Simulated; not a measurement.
A (001) slab of Cu2As (P4/nmm (No. 129)), 6 planes, outer planes CuAs (top) and CuAs (bottom), with 12 atoms (Cu8As4) in a surface cell of A = 14.031 Å², as cut from the bulk:

```yaml
crystal:
  lattice:
    - [3.74576, 0.00000, 0.00000]
    - [0.00000, 3.74576, 0.00000]
    - [0.00000, 0.00000, 24.33453]
  atoms:
    - { symbol: Cu, position: [0.50000, 0.00000, 0.30820] }
    - { symbol: As, position: [0.00000, 0.50000, 0.30996] }
    - { symbol: Cu, position: [0.00000, 0.00000, 0.37982] }
    - { symbol: Cu, position: [0.50000, 0.50000, 0.37982] }
    - { symbol: As, position: [0.50000, 0.00000, 0.44969] }
    - { symbol: Cu, position: [0.00000, 0.50000, 0.45144] }
    - { symbol: Cu, position: [0.50000, 0.00000, 0.54856] }
    - { symbol: As, position: [0.00000, 0.50000, 0.55031] }
    - { symbol: Cu, position: [0.00000, 0.00000, 0.62018] }
    - { symbol: Cu, position: [0.50000, 0.50000, 0.62018] }
    - { symbol: As, position: [0.50000, 0.00000, 0.69004] }
    - { symbol: Cu, position: [0.00000, 0.50000, 0.69180] }
```

These are results of an electronic-structure code, DFT PBEsol, scalar-relativistic, plane waves, PAW, not measurements. Plane waves to 420 eV, a k mesh through Γ of 9×9×1 on the computed 12-atom cell and Gaussian smearing (0.10 eV); no spin polarisation. The cell repeats along c with a dipole correction in the vacuum.

Against the same 12 atoms in the bulk, the slab as cut lies 1.466 eV higher and the relaxed slab 1.379 eV higher.

Q: Work out the surface energy before and after relaxation.

A: The slab has two faces, so γ = (E_slab − N·E_bulk)/(2A), the mean of both. As cut: 1.466/(2 × 14.031) = 0.0522 eV/Å², and 1 eV/Å² = 16.02 J/m², so γ = 0.84 J/m². Relaxed: 1.379/(2 × 14.031) = 0.0491 eV/Å² = 0.79 J/m². Relaxation recovers 6 % of the cost of cutting.

Q: What is the ideal work of this cut, per area?

A: Griffith's ideal work is 2γ: 1.67 J/m² if the new faces stay rigid, 1.57 J/m² if they relax. Other cuts parallel to this plane can cost less. One thickness was run, 6 planes, so γ can still shift with it.

Wall times, where recorded: PBEsol single point (2 runs, 6 to 12 atoms), 13 s to 1.9 min each; PBEsol cell relaxation (6 atoms), 3.7 min; PBEsol relaxation (12 atoms), 7.5 min. They ran on one thread of Arm Neoverse V1 or Intel Xeon Platinum 8488C (Sapphire Rapids), where recorded. This isn't a like-for-like benchmark. Some hosts were shared, and the program was a development build.
